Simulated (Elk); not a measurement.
Runs of Elk 11.2.3 (patched build) on HfPd. The structure is cubic, space group Pm-3m (No. 221). The conventional cell has a = 3.306 Å, b = 3.306 Å, c = 3.306 Å, α = 90.00°, β = 90.00°, γ = 90.00°. Hf (site symmetry m-3m) is surrounded by 8 Pd at 2.86 Å. Pd (site symmetry m-3m) is surrounded by 8 Hf at 2.86 Å. The cell comes from a database or a generator and needn't be the stable form of this composition.

| task | level | potentials or basis | spin | k mesh | band path | tasks | muffin-tin radii | gmaxvr | lmaxapw | rgkmax | mesh quality | gap on the mesh (eV) | V0 of scaled cells (Å³/atom) | B0 (GPa) |
| --- | --- | --- | --- | --- | --- | --- | --- | --- | --- | --- | --- | --- | --- | --- |
| phonons | LDA | APW+lo with conduction local orbitals | off | 4 × 4 × 4 | - | [0, 205, 230] | Pd 2.49, Hf 2.68 bohr | 14 | 9 | 8 | coarse | none | - | - |
| equation of state | LDA | APW+lo converged | off | 8 × 8 × 8 | - | - | Hf 2.63, Pd 2.44 bohr | 20 | 10 | 10 | not flagged | - | 17.27 | 179 |
| equation of state | WC | APW+lo converged | off | 8 × 8 × 8 | - | - | Pd 2.44, Hf 2.63 bohr | 20 | 10 | 10 | not flagged | - | 17.84 | 166 |
| equation of state | PBEsol | APW+lo converged | off | 8 × 8 × 8 | - | - | Pd 2.44, Hf 2.63 bohr | 20 | 10 | 10 | not flagged | - | (a) | 166 |
| single point | B3LYP | APW+lo | off | 4 × 4 × 4 | - | [0, 5] | Pd 2.49, Hf 2.68 bohr | 14 | 9 | 8 | coarse | none | - | - |

Alike in all rows: cell as given; smearing fermi-dirac 0.05 eV.

Task: Estimate the missing entries.

Result: (a) 17.76.

Caveats: some runs use coarse meshes; phonons of these runs are uncertain (some runs); this program's response values are known to be off in such a case and aren't listed (some runs); totals and gaps of exact exchange converge slowly with the mesh (some runs).

A k mesh can miss the band edges, and the runs leave out spin-orbit coupling on Hf, Pd.

A gap of «none» marks a metal or a gap under the smearing width.

Runs at the PBE level aren't shown here.

Wall time of the runs: WC equation of state (2 atoms), 5.8 min on 4 threads; LDA equation of state (2 atoms), 6.2 min on 4 threads; PBEsol equation of state (2 atoms), 8.2 min on 4 threads; B3LYP single point (2 atoms), 9.4 min on 4 threads; LDA phonon run, 14 min on 2 threads. They ran on various Arm Neoverse and Intel Xeon processors. Launch command of the longest: `OMP_NUM_THREADS=2 elk`. The times give a sense of scale, and aren't a controlled comparison. The hosts were shared, so the times are rough.
